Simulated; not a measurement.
# Zr$_{3}$Zn (I4/mmm), rigid cleavage

Level of theory: DFT PBEsol, scalar-relativistic, plane waves, PAW. The runs took a 420 eV cutoff, a Γ-centred 10×10×4 mesh and Gaussian smearing (0.15 eV). No spin polarisation. Energies are free energies at this smearing, counted from the undisturbed cell; pressure is positive in compression.

Reference structure (relaxed at this level; it needn't be the usual structure):

```
CELL_PARAMETERS angstrom
-2.11591 -2.11591 -4.42428
-2.11591 -2.11591 4.42428
-8.46365 8.46365 0.00000
ATOMIC_POSITIONS crystal
Zr 0.00000 0.50000 0.31250
Zr 0.50000 0.00000 0.06250
Zr 0.00000 0.50000 0.81250
Zr 0.50000 0.00000 0.56250
Zr 0.00000 0.50000 0.06250
Zr 0.50000 0.00000 0.81250
Zr 0.00000 0.50000 0.56250
Zr 0.50000 0.00000 0.31250
Zr 0.00000 0.00000 0.18750
Zr 0.50000 0.50000 0.93750
Zr 0.00000 0.00000 0.68750
Zr 0.50000 0.50000 0.43750
Zn 0.00000 0.00000 0.43750
Zn 0.50000 0.50000 0.18750
Zn 0.00000 0.00000 0.93750
Zn 0.50000 0.50000 0.68750
```

The cut lies on the cell's a–b face, a (-1 1 0) plane (indices in the standard cell, whose axes needn't be the Cartesian ones shown) of area 26.48 Å², between layers 1.50 Å apart. Vector c is lengthened by d along the normal with the atoms' Cartesian places fixed: one unrelaxed cut a cell. The cell is metallic on the mesh throughout.

| d (Å) | energy (J/m²) |
| --- | --- |
| 0.00 | 0.00 |
| 0.50 | 0.59 |
| 1.00 | 1.61 |
| 3.00 | 3.82 |

Problem. Predict the traction dE/dd (GPa) at each point.

Solution.
```
d (Å) traction dE/dd (GPa)
 0.00                   0.0
 0.50                  19.0
 1.00                  20.0
 3.00                   4.0
```

Cost: 4 runs of about 26 core-minutes in all, on Arm Neoverse V2 (shared hosts).